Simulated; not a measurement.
**CsBr: a vibration from a frozen displacement**

These are results of DFT LDA, scalar-relativistic, plane waves, PAW, not measurements. Cutoff 420 eV, Γ-centred 6×6×6 k-points, Gaussian smearing of 0.05 eV. Spin–orbit coupling is left out, which matters for the heavy elements here. No spin polarisation. Energies are free energies at this smearing, counted from the undisturbed cell; pressure is positive in compression.

The undisturbed cell (relaxed at this level):

```
Cs Br
1.0
     4.13902    0.00000    0.00000
     0.00000    4.13902    0.00000
     0.00000    0.00000    4.13902
Cs Br
1 1
Direct
  0.00000 0.00000 0.00000
  0.50000 0.50000 0.50000
```

Every Cs atom is moved by x along the Cartesian unit vector (0.000, 1.000, 0.000); the cell and all other atoms stay fixed. The cell's volume is 70.91 Å³; the moved atoms weigh 132.905 u together and the others 79.904 u. Some rows repeat others by symmetry and weren't run.

```
  x (Å)  ΔE (meV/cell) total force on the moved atoms along the move (eV/Å) pressure (GPa)
-0.5000         157.56                                                0.6442          1.6806
-0.4375         119.97                                                0.5588          1.2942
-0.3750          87.68                                                0.4748          0.9566
-0.3125          60.59                                                0.3922          0.6691
-0.2500          38.61                                                0.3113          0.4326
-0.1875          21.64                                                0.2319          0.2479
-0.1250           9.59                                                0.1538          0.1156
-0.0625           2.39                                                0.0767          0.0361
 0.0000           0.00                                                0.0000          0.0096
 0.0625           2.39                                               -0.0767          0.0361
 0.1250           9.59                                               -0.1538          0.1156
 0.1875          21.64                                               -0.2319          0.2479
 0.2500          38.61                                               -0.3113          0.4326
 0.3125          60.59                                               -0.3922          0.6691
 0.3750          87.68                                               -0.4748          0.9566
 0.4375         119.97                                               -0.5588          1.2942
 0.5000         157.56                                               -0.6442          1.6806
```

Task: What frequency belongs to this motion?

Result: The force constant is k = −dF/dx = 1.227 eV/Å², from the parabola through x = -0.0625, 0 and 0.0625. In every cell the moved atoms swing against the rest, so the mass is μ = m₁m₂/(m₁ + m₂) = 49.902 u, and ν̃ = 521.5 cm⁻¹ × √(|k|/μ) = 82 cm⁻¹. To first order in x, and within 1 %, the force on every atom lies along the move and, within each of the two groups, in proportion to the atom's mass, so this is itself a mode at the zone centre of this cell, taken without macroscopic field (the transverse frequency in a polar insulator).

Task: How far does the harmonic law reach?

Result: At x = -0.500 Å, kx²/2 = 153.40 meV against the computed 157.56 meV (+2.7 %): the well is still close to harmonic there.

Task: The pressure changes with x². What does that say about the frequency under compression?

Result: With E = k(V)x²/2, k ∝ V^(−2γ) and x scaling with the cell as V^(1/3), P − P0 = −∂E/∂V = (2γ − 2/3) ΔE/V. At x = 0.1250 Å, V(P − P0) = 70.91 × 0.10602 / 160.2 eV = 46.92 meV and ΔE = 9.59 meV, so γ = 1/3 + V(P − P0)/(2ΔE) = 2.78. This is the Grüneisen parameter of the motion under uniform scaling of the cell: shrinking the cell evenly by 1 % in volume raises the frequency by about 2.78 %.

Time and hardware: 9 of the runs behind this (LDA single point; inputs of 2 atoms) needed 2.4 to 5.3 s of wall time each (median 5.1 s), on one thread (processor not recorded). The program was a development build.
